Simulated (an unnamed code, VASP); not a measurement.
# MnH2O2 (Pyrochroite) in VASP and in the unnamed code

INCAR

```
PREC = Accurate
ENCUT = 520
EDIFF = 1E-7
ISMEAR = -1
SIGMA = 0.05
LREAL = False
LASPH = True
NELM = 120
ALGO = Normal
ISIF = 2
LWAVE = False
LCHARG = False
ISPIN = 2
MAGMOM = 4 0 0 0 0
LORBIT = 11
LMAXMIX = 4
GGA = PE
NBANDS = 26
```

The input KPOINTS:

```
Automatic mesh
0
Gamma
  9 9 6
```

Contents of POSCAR:

```
MnH2O2
1.0
    3.2060756966      0.0000000000      0.0000000000
   -1.6030378483      2.7765429997      0.0000000000
    0.0000000000      0.0000000000      4.4194520372
Mn O H
1 2 2
Direct
    0.0000000000      0.0000000000      0.0000000000
    0.6666666667      0.3333333333      0.7740000000
    0.3333333333      0.6666666667      0.2260000000
    0.6666666667      0.3333333333      0.5540000000
    0.3333333333      0.6666666667      0.4460000000
```

input.yaml

```yaml
crystal:
  lattice:
    - [3.2060756966, 0.0, 0.0]
    - [-1.6030378483, 2.7765429997, 0.0]
    - [0.0, 0.0, 4.4194520372]
  atoms:
    - { symbol: Mn, position: [0.0, 0.0, 0.0], spin: 4.0 }
    - { symbol: O, position: [0.6666666667, 0.3333333333, 0.774] }
    - { symbol: O, position: [0.3333333333, 0.6666666667, 0.226] }
    - { symbol: H, position: [0.6666666667, 0.3333333333, 0.554] }
    - { symbol: H, position: [0.3333333333, 0.6666666667, 0.446] }
hamiltonian:
  xc: pbe
  pseudopotentials: { kind: paw }
magnetization:
  spin_polarized: true
kpoints:
  mp_grid: { grid: [9, 9, 6] }
scf:
  occupations: { method: fermi_dirac, width: 0.05 }
output:
  forces: true
  stress: true
  eigenvalues: true
```

Change from the starting cell: volume scaled by 0.96.

Alike in both runs: task single point; functional PBE; k mesh 9 × 9 × 6; occupations fermi-dirac, width 0.05 eV; collinear spin, ferromagnetic start.

|  | VASP | unnamed code |
| --- | --- | --- |
| version | VASP 6.6.1 | unnamed code |
| potentials or method | VASP PAW PBE potentials, release 64 (Mn_pv, O, H) | unnamed-code PAW |
| plane-wave cutoff (eV) | 520 | 420 |
| valence electrons in the cell | 27 | 29 |

|  | VASP | unnamed code | unnamed code less VASP |
| --- | --- | --- | --- |
| gap on the k mesh at the Fermi level (eV) | 0.28 | 0.27 | -0.005 |
| least direct gap on the mesh (eV) | 0.47 | 0.46 | -0.007 |
| pressure (GPa) | 18.6 | 18.3 | -0.31 |
| largest component of the traceless stress (GPa) | 1.45 | 2.07 | +0.621 |
| rms of the force components (eV/Å) | 0.384 | 0.402 | +0.0186 |
| net moment per atom (μB) | 1.00 | 1.00 | 0.000 |
| size of the moment on the site where the two differ most (μB) | 4.47 | 4.07 | -0.397 |

Site moments also hang on the region over which each program counts them. Atom by atom the forces differ by 0.049 eV/Å (rms over components). The two sets of potentials don't hold the same shells in valence.

Caveats: a cell with one magnetic atom can't hold antiferromagnetic order, which such compounds often take; forces of over 1 eV/Å show positions far from the minimum, so gaps and moduli don't describe the material at rest; an odd mesh through Γ misses points on the zone boundary, where band edges often lie (VASP); odd divisions of the mesh miss points on the zone boundary, where band edges often lie, so the gap on the mesh can be too wide (unnamed code); the pressure holds a Pulay correction of +0.8 GPa for the finite cutoff (unnamed code).

Run times:

- unnamed code: 5.7 s of wall time on 2 threads of an Intel Xeon at 2.7 GHz, started by `dft run input.yaml --threads 2 --pin off --max-ram 5120MiB --backend cpu --events-out ev --progress --plain --runs-dir out`.

Each time is that of a single run on a shared host, so it is rough. A time includes anything else that the run computed. The unnamed code was a development build.
